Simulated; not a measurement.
Field gradients at the nuclei of NaRhO2

```yaml
crystal:
  lattice:
    - [1.54855, 0.89406, 5.17583]
    - [-1.54855, 0.89406, 5.17583]
    - [0.00000, -1.78811, 5.17583]
  atoms:
    - { symbol: Na, position: [0.00000, 0.00000, 0.00000] }
    - { symbol: Rh, position: [0.50000, 0.50000, 0.50000] }
    - { symbol: O, position: [0.23400, 0.23400, 0.23400] }
    - { symbol: O, position: [0.76600, 0.76600, 0.76600] }
```

Atom numbers follow the list: Na1, Rh2, O3, O4.

The cell comes from COD entry 1540092, which wasn't checked; take it as a given geometry.

All numbers are computed: DFT, PBE, all-electron PAW with datasets made for the crystal, scalar-relativistic; DFT, PBE, PAW with the program's default frozen-core files, scalar-relativistic.

For the crystal-made all-electron datasets (AE datasets): a Γ-centred 15×15×15 k mesh, Fermi–Dirac smearing of 0.03 eV, cutoff 440 eV (chosen by the program for this cell), no spin polarisation. PAW takes a cutoff of 420 eV at this cell. The runs share mesh, smearing and spin set-up.

At some sites the methods part by over 20 %, so those gradients aren't settled.

Spin–orbit coupling is left out, which moves gradients at and beside heavy atoms by some per cent and at worst by a factor of two.

Vzz is the principal value of largest size of the traceless field-gradient tensor, in 10²¹ V/m², and η = (Vxx − Vyy)/Vzz with |Vzz| ≥ |Vyy| ≥ |Vxx|.

(1) Give the field gradient at each independent site.

(2) Taking Q(O-17) = -0.0256 b, what quadrupole coupling constant follows at O3 from AE datasets?

Answers

(1) 
| site | site symmetry | Vzz (η), AE datasets | Vzz (η), PAW |
| --- | --- | --- | --- |
| Na1 | -3m | -0.66 (η = 0.00) | -0.64 (η = 0.00) |
| Rh2 | -3m | 0.04 (η = 0.00) | -0.14 (η = 0.00) |
| O3 | 3m | -3.70 (η = 0.00) | -3.72 (η = 0.00) |

(2) Cq = eQVzz/h = 24.180 MHz × -0.0256 × (-3.70) = 2.29 MHz.

Run times: of two timed runs behind this (inputs of 4 atoms), the shorter needed 57 s of wall time and the longer 2.4 min, on one thread (processor not recorded). Launch command: `dft run input.yaml --threads 1 --pin off --max-ram 3072MiB --backend cpu --events-out ev --progress --plain --runs-dir out`. The program was a development build.
